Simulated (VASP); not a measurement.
# Tl2O (C2/m) in VASP: single point with PBE

Aim: the single point of Tl2O with PBE.

Everything below comes from runs of VASP 6.6.1. Logs are shortened: lines on timing, memory, paths and dates and some standing lists are left out, and cuts for length are marked.

## (1) The crystal as given

It takes space group C2/m (No. 12, monoclinic). Conventional cell: a = 6.275 Å, b = 3.623 Å, c = 13.485 Å, α = 90.00°, β = 98.98°, γ = 90.00°. Tl (site symmetry m) has 3 O at 2.58 Å as nearest neighbours. Around Tl (site symmetry m) lie 3 O at 2.58 Å. O (site symmetry m) has 6 Tl at 2.58 Å as nearest neighbours.

The cell comes from a database or a generator and needn't be the stable form of this composition.

## (2) Single point, PBE

INCAR reads:

```
SYSTEM = Tl2O
ALGO = Fast ; EDIFF = 1E-6
ENCUT = 520 ; GGA = PE
ISIF = 2 ; ISMEAR = 0
LASPH = .True. ; LCHARG = .False.
LREAL = .False. ; LWAVE = .False.
NBANDS = 41 ; NELM = 100
PREC = Accurate ; SIGMA = 0.02
```

KPOINTS reads:

```
k-points
0
Gamma
  10 10 2
  0 0 0
```

POSCAR reads:

```
Tl2O
1.0
    3.1374756924     -1.8114164650     -0.0005786253
    3.1374756924      1.8114164650     -0.0005786253
   -2.1013011170      0.0000000000     13.3205879464
Tl O
4 2
Direct
    0.8788300555      0.8788300555      0.6369809385
    0.7119669472      0.7119669472      0.1362733151
    0.1211699445      0.1211699445      0.3630190615
    0.2880330528      0.2880330528      0.8637266849
    0.4165978484      0.4165978484      0.2498550356
    0.5834021516      0.5834021516      0.7501449644
```

Potentials or basis: VASP PAW PBE potentials, release 64 (Tl_d, O).

Run with:

```sh
> cat potpaw_PBE.64/Tl_d/POTCAR potpaw_PBE.64/O/POTCAR > POTCAR
> mpirun -np 1 vasp_std > vasp.out
```

OUTCAR:

```text
SYSTEM = Tl2O
   EDIFF = 1E-6
   ENCUT = 520
   GGA = PE
   ISIF = 2
   ISMEAR = 0
   LASPH = .True.
   LREAL = .False.
   NELM = 100
   PREC = Accurate

 ion  position               nearest neighbor table
   1  0.879  0.879  0.637-   6 2.58   6 2.58   6 2.58   4 3.67   4 3.67   4 3.67
   2  0.712  0.712  0.136-   5 2.58   5 2.58   5 2.58   3 3.67   3 3.67   3 3.67
   3  0.121  0.121  0.363-   5 2.58   5 2.58   5 2.58   2 3.67   2 3.67   2 3.67
   4  0.288  0.288  0.864-   6 2.58   6 2.58   6 2.58   1 3.67   1 3.67   1 3.67
   5  0.417  0.417  0.250-   3 2.58   3 2.58   3 2.58   2 2.58   2 2.58   2 2.58
   6  0.583  0.583  0.750-   1 2.58   1 2.58   1 2.58   4 2.58   4 2.58   4 2.58

  LATTYP: Found a base centered monoclinic cell.
 ALAT       =     6.2749514915
 B/A-ratio  =     0.5773483564
 C/A-ratio  =     2.1490696678
 COS(beta)  =    -0.1560036840

  Lattice vectors:

 A1 = (   3.1374756924,  -1.8114164650,  -0.0005786253)
 A2 = (   3.1374756924,   1.8114164650,  -0.0005786253)
 A3 = (  -2.1013011170,   0.0000000000,  13.3205879464)

Analysis of symmetry for initial positions (statically):
=====================================================================
 Subroutine PRICEL returns:
 Original cell was already a primitive cell.

 Routine SETGRP: Setting up the symmetry group for a
 base centered monoclinic supercell.

 Subroutine GETGRP returns: Found  4 space group operations
 (whereof  4 operations were pure point group operations)
 out of a pool of  4 trial point group operations.

The static configuration has the point symmetry C_2h.

Analysis of symmetry for dynamics (positions and initial velocities):
=====================================================================
 Subroutine PRICEL returns:
 Original cell was already a primitive cell.

 Routine SETGRP: Setting up the symmetry group for a
 base centered monoclinic supercell.

 Subroutine GETGRP returns: Found  4 space group operations
 (whereof  4 operations were pure point group operations)
 out of a pool of  4 trial point group operations.

The dynamic configuration has the point symmetry C_2h.

 Subroutine INISYM returns: Found  4 space group operations
 (whereof  4 operations are pure point group operations),
 and found     1 'primitive' translations

----------------------------------------------------------------------------------------

                                     Primitive cell

  volume of cell :     151.4047

  direct lattice vectors                    reciprocal lattice vectors
     3.137475692 -1.811416465 -0.000578625     0.159368421 -0.276027081  0.025140110
     3.137475692  1.811416465 -0.000578625     0.159368421  0.276027081  0.025140110
    -2.101301117  0.000000000 13.320587946     0.000013845  0.000000000  0.075073945

  length of vectors
     3.622841932  3.622841932 13.485307917     0.319720610  0.319720610  0.075073947

  position of ions in fractional coordinates (direct lattice)
     0.878830056  0.878830056  0.636980939
     0.711966947  0.711966947  0.136273315
     0.121169944  0.121169944  0.363019061
     0.288033053  0.288033053  0.863726685
     0.416597848  0.416597848  0.249855036
     0.583402152  0.583402152  0.750144964

  ion indices of the primitive-cell ions
   primitive index   ion index
                 1           1
                 2           2
                 3           3
                 4           4
                 5           5
                 6           6

----------------------------------------------------------------------------------------

 KPOINTS: k-points

Automatic generation of k-mesh.
 Grid dimensions read from file:
 generate k-points for:   10   10    2

 Generating k-lattice:

  Cartesian coordinates                     Fractional coordinates (reciprocal lattice)
     0.015936842 -0.027602708  0.002514011     0.100000000  0.000000000  0.000000000
     0.015936842  0.027602708  0.002514011     0.000000000  0.100000000  0.000000000
     0.000006923  0.000000000  0.037536973     0.000000000  0.000000000  0.500000000

  Length of vectors
     0.031972061  0.031972061  0.037536973

  Shift w.r.t. Gamma in fractional coordinates (k-lattice)
     0.000000000  0.000000000  0.000000000

 Subroutine IBZKPT returns following result:
 ===========================================

 Found     62 irreducible k-points:

 Following reciprocal coordinates:
            Coordinates               Weight
  0.000000  0.000000  0.000000      1.000000
  0.100000  0.000000  0.000000      4.000000
  0.200000  0.000000  0.000000      4.000000
  0.300000  0.000000  0.000000      4.000000
  0.400000  0.000000  0.000000      4.000000
  0.500000  0.000000  0.000000      2.000000
[... 16 lines left out ...]
  0.300000  0.300000  0.000000      2.000000
  0.400000  0.300000  0.000000      4.000000
 [... further k-points ...]
   k-points           NKPTS =     62   k-points in BZ     NKDIM =     62   number of bands    NBANDS=     41
   number of dos      NEDOS =    301   number of ions     NIONS =      6
   total plane-waves  NPLWV =  78400
   dimension x,y,z NGX =    28 NGY =   28 NGZ =  100
   dimension x,y,z NGXF=    56 NGYF=   56 NGZF=  200
   ions per type =               4   2
   NGX,Y,Z   is equivalent  to a cutoff of  12.85, 12.85, 12.33 a.u.
   NGXF,Y,Z  is equivalent  to a cutoff of  25.70, 25.70, 24.66 a.u.
 SYSTEM =  Tl2O
   PREC   = accura    normal or accurate (medium, high low for compatibility)
   ISTART =      0    job   : 0-new  1-cont  2-samecut
   ICHARG =      2    charge: 1-file 2-atom 10-const
   ISPIN  =      1    spin polarized calculation?
   LNONCOLLINEAR =      F non collinear calculations
   LSORBIT =      F    spin-orbit coupling
   LASPH  =      T    aspherical Exc in radial PAW
   ENCUT  =  520.0 eV  38.22 Ry    6.18 a.u.   6.74  6.74 25.07*2*pi/ulx,y,z
   NELM   =    100;   NELMIN=  2; NELMDL= -5     # of ELM steps
   EDIFF  = 0.1E-05   stopping-criterion for ELM
   LREAL  =      F    real-space projection
[... 7 lines left out ...]
   TEBEG  =    0.0;   TEEND  =   0.0 temperature during run
   PSTRESS=    0.0 pullay stress
   NELECT =      64.0000    total number of electrons
   NUPDOWN=      -1.0000    fix difference up-down
   EMIN   =  10.00;   EMAX   =-10.00  energy-range for DOS
   EFERMI =   0.00;   METHOD = LEGACY
   ISMEAR =     0;   SIGMA  =   0.02  broadening in eV -4-tet -1-fermi 0-gaus
   EFERMI_NEDOS =   21; number of points for ismear=-14 and -15
   IALGO  =     68    algorithm
   IMIX   =      4    mixing-type and parameters
     AMIX     =   0.40;   BMIX     =  1.00
     AMIX_MAG =   1.60;   BMIX_MAG =  1.00
  volume/ion in A,a.u.               =      25.23       170.29
  Fermi-wavevector in a.u.,A,eV,Ry     =   1.228632  2.321777 20.538478  1.509536
  Thomas-Fermi vector in A             =   2.363550
   LORBIT       =      0    0 simple, 1 ext, 2 COOP (PROOUT), +10 PAW based schemes
   GGA     = PE    functional components
   LHFCALC =     F    Hartree Fock is set to
   AEXX    =    0.0000 exact exchange contribution
   IVDW    =     0    specifies the selected vdW correction
   LEPSILON=     F    determine dielectric tensor
   LRPA    =     F    only Hartree local field effects (RPA)
 non-spin polarized calculation
 RMM-DIIS sequential band-by-band and
 Gauss-broadening in eV      SIGMA  =   0.02
  energy-cutoff  :      520.00
  volume of cell :      151.40
 maximum number of plane-waves:      4099
   NGX = 13   NGY = 13   NGZ = 51

 number of electron      63.9999992 magnetization

 Free energy of the ion-electron system (eV)
  ---------------------------------------------------
  ext. energy  EPLUGINS =         0.00000000
  ---------------------------------------------------
  free energy    TOTEN  =       -22.31479193 eV

  energy without entropy =      -22.31479193  energy(sigma->0) =      -22.31479193

 E-fermi :   3.8969     XC(G=0):  -9.3402

 val. band max:        3.7658209757   @ k =   0.0000   0.0000   0.0000
 cond. band min:       4.3890482274   @ k =   0.0000   0.0000   0.0000
 fundamental gap:      0.6232272517
 Fermi energy:         3.8968950312

 k-point     1 :       0.0000    0.0000    0.0000
  band No.  band energies     occupation
      1     -12.8330      2.00000
      2     -12.8310      2.00000
      3      -6.6392      2.00000
      4      -6.6368      2.00000
      5      -6.5983      2.00000
      6      -6.5982      2.00000
[... 33 lines left out ...]
     40      12.4599      0.00000
     41      13.7986      0.00000

 k-point     2 :       0.1000    0.0000    0.0000
  band No.  band energies     occupation
      1     -12.8117      2.00000
      2     -12.8100      2.00000
      3      -6.6225      2.00000
      4      -6.6183      2.00000
      5      -6.5875      2.00000
      6      -6.5861      2.00000
[... 33 lines left out ...]
     40      12.4262      0.00000
     41      12.6220      0.00000

 k-point     3 :       0.2000    0.0000    0.0000
  band No.  band energies     occupation
      1     -12.7563      2.00000
      2     -12.7552      2.00000
      3      -6.6323      2.00000
      4      -6.6239      2.00000
      5      -6.5947      2.00000
      6      -6.5858      2.00000
[... 33 lines left out ...]
     40      11.4483      0.00000
     41      12.2148      0.00000

 k-point     4 :       0.3000    0.0000    0.0000
  band No.  band energies     occupation
      1     -12.6884      2.00000
      2     -12.6879      2.00000
      3      -6.6642      2.00000
      4      -6.6540      2.00000
      5      -6.6411      2.00000
      6      -6.6325      2.00000
[... 825 lines left out ...]
     40       9.5540      0.00000
     41       9.8224      0.00000

 k-point    23 :       0.3000    0.3000    0.0000
  band No.  band energies     occupation
      1     -12.6883      2.00000
      2     -12.6880      2.00000
      3      -6.6656      2.00000
      4      -6.6486      2.00000
      5      -6.6448      2.00000
      6      -6.6330      2.00000
[... 33 lines left out ...]
     40      11.0525      0.00000
     41      11.0983      0.00000

 k-point    24 :       0.4000    0.3000    0.0000
  band No.  band energies     occupation
      1     -12.6508      2.00000
      2     -12.6507      2.00000
      3      -6.6558      2.00000
      4      -6.6395      2.00000
      5      -6.6339      2.00000
      6      -6.6254      2.00000
[... 33 lines left out ...]
     40      10.0598      0.00000
     41      10.2835      0.00000

 [... further k-points ...]

------------------------ aborting loop because EDIFF is reached ----------------------------------------

  FORCE on cell =-STRESS in cart. coord.  units (eV):
  Direction    XX          YY          ZZ          XY          YZ          ZX
  --------------------------------------------------------------------------------------
  -------------------------------------------------------------------------------------
  Total       -0.0314636     -0.0307413     -0.0183665      0.0000000      0.0000000      0.0008296
  in kB       -0.3329505     -0.3253073     -0.1943561      0.0000000      0.0000000      0.0087787
  external PRESSURE =      -0.2842046 kB  Pullay stress =       0.0000000 kB

 VOLUME and BASIS-vectors are now :
 -----------------------------------------------------------------------------
  energy-cutoff  :      520.00
  volume of cell :      151.40
      direct lattice vectors                 reciprocal lattice vectors
     3.137475692 -1.811416465 -0.000578625     0.159368421 -0.276027081  0.025140110
     3.137475692  1.811416465 -0.000578625     0.159368421  0.276027081  0.025140110
    -2.101301117  0.000000000 13.320587946     0.000013845  0.000000000  0.075073945

 POSITION                                       TOTAL-FORCE (eV/Angst)
 -----------------------------------------------------------------------------------
      4.17613      0.00000      8.48394         0.000259      0.000000     -0.009109
      4.18121      0.00000      1.81442        -0.000129      0.000000     -0.009780
     -0.00248      0.00000      4.83549        -0.000259      0.000000      0.009109
     -0.00756      0.00000     11.50501         0.000129      0.000000      0.009780
      2.08911      0.00000      3.32773         0.000219      0.000000      0.001641
      2.08454      0.00000      9.99170        -0.000219      0.000000     -0.001641
 -----------------------------------------------------------------------------------
    total drift:                               -0.000000     -0.000000     -0.000000

  FREE ENERGIE OF THE ION-ELECTRON SYSTEM (eV)
  ---------------------------------------------------
  free  energy   TOTEN  =       -22.3147919287 eV

  energy  without entropy=      -22.3147919287  energy(sigma->0) =      -22.31479193
```

Run time: 6.3 min. Hardware: 1 thread of Intel Xeon Platinum 8488C (Sapphire Rapids), shared host; peak memory 0.45 GiB.

What came out:

| Item | Value |
| --- | --- |
| Free energy | -22.3148 eV |
| Pressure | 0.0 GPa |
| Largest force | 0.010 eV/Å |
| Band gap on the k mesh | 0.62 eV, direct |

Forces in eV/Å, atoms in the order of the input:
```
Tl   0.000  0.000 -0.009
Tl   0.000  0.000 -0.010
Tl   0.000  0.000  0.009
Tl   0.000  0.000  0.010
O    0.000  0.000  0.002
O    0.000  0.000 -0.002
```

Levels at points of the mesh, in eV from the valence-band top:
```
           k point  band 29  band 30  band 31  band 32  band 33  band 34  band 35  band 36
(0.00, 0.00, 0.00)    -1.20    -1.20    -1.15     0.00     0.62     3.48     4.52     8.38
(0.50, 0.00, 0.00)    -1.68    -1.68    -0.31    -0.20     0.69     0.97     2.90     3.12
(0.50, 0.50, 0.00)    -1.69    -1.67    -0.61    -0.20     0.91     1.25     2.50     3.04
(0.00, 0.00, 0.50)    -1.20    -1.20    -0.77    -0.77     1.89     1.90     6.54     6.57
(0.50, 0.00, 0.50)    -1.69    -1.67    -0.61    -0.20     0.91     1.24     2.50     3.04
(0.50, 0.50, 0.50)    -1.68    -1.68    -0.31    -0.19     0.69     0.97     2.90     3.12
```

Caveat: spin-orbit coupling is left out, which as a rule narrows the gap of such compounds by several tenths of an eV. A k mesh can miss the band edges.
